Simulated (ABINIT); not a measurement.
MgSe, 2 atoms in the cell. The structure is cubic, space group Fm-3m (No. 225). The conventional cell has a = 5.451 Å, b = 5.451 Å, c = 5.451 Å, α = 90.00°, β = 90.00°, γ = 90.00°. Around Se (site symmetry m-3m) lie 6 Mg at 2.73 Å. Mg (site symmetry m-3m) has 6 Se at 2.73 Å as nearest neighbours. 

* Program: ABINIT 10.8.3 (patched build)
* Task: single point
* Functional: PBE
* Potentials or basis: JTH PAW PBE v2.0
* Cutoff: 517 eV
* k mesh: 8 × 8 × 8
* Occupations: fermi-dirac, width 0.05 eV
* Spin: no spin polarisation
* Fine-grid cutoff: 1034.03 eV
* Exchange and correlation inside the PAW spheres: full angular mesh (pawxcdev 0, this build's default; the released program takes 1)

Potentials or basis: JTH PAW PBE v2.0.

Command:

```console
$ abinit run.abi > log 2>&1
```

Hardware: 1 thread of Arm Neoverse V1, with other jobs on the host.

Task: How long does it take, and how much memory?

Result: It took 14 s on 1 thread of Arm Neoverse V1, with other jobs on the host, peak memory 0.1 GiB. Counts: scf iterations 12, mpi ranks 1, k points 29, bands 12, plane waves 1101.
